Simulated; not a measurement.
LaBi:

```
Bi La
1.0
     0.00000    3.28250    3.28250
     3.28250    0.00000    3.28250
     3.28250    3.28250    0.00000
Bi La
1 1
Direct
  0.50000 0.50000 0.50000
  0.00000 0.00000 0.00000
```

Base run:

| Property | Result |
| --- | --- |
| Program | unnamed code |
| Functional | LDA |
| Potentials or basis | all-electron LAPW, relativistic spinors |
| Cutoff | 164 eV |
| Density cutoff | 656 eV |
| Basis error allowed | 0.001 eV/atom |
| k mesh | 5 × 5 × 5 |
| Occupations | fermi-dirac, width 0.05 eV |
| Spin | spin-orbit coupling, no magnetisation |

Its results: pressure -1.8 GPa.

Question: The run is repeated on the same cell with these changes: functional from LDA to PBEsol. What comes out?

Answer: Pressure -0.5 GPa.

PBEsol binds less tightly than LDA, so the same cell stands under more pressure.

Caveats: the k mesh is thin for a metal, which can move the energy by tens of meV per atom.

Not every run made on this cell is shown here.

Timing: of two timed runs behind this (inputs of 2 atoms), the shorter took 13 s of wall time and the longer 57 s, on 2 threads of AMD EPYC 9R45 (Zen 5) or Arm Neoverse V2. The hosts were shared, so the times are rough. The program was a development build.
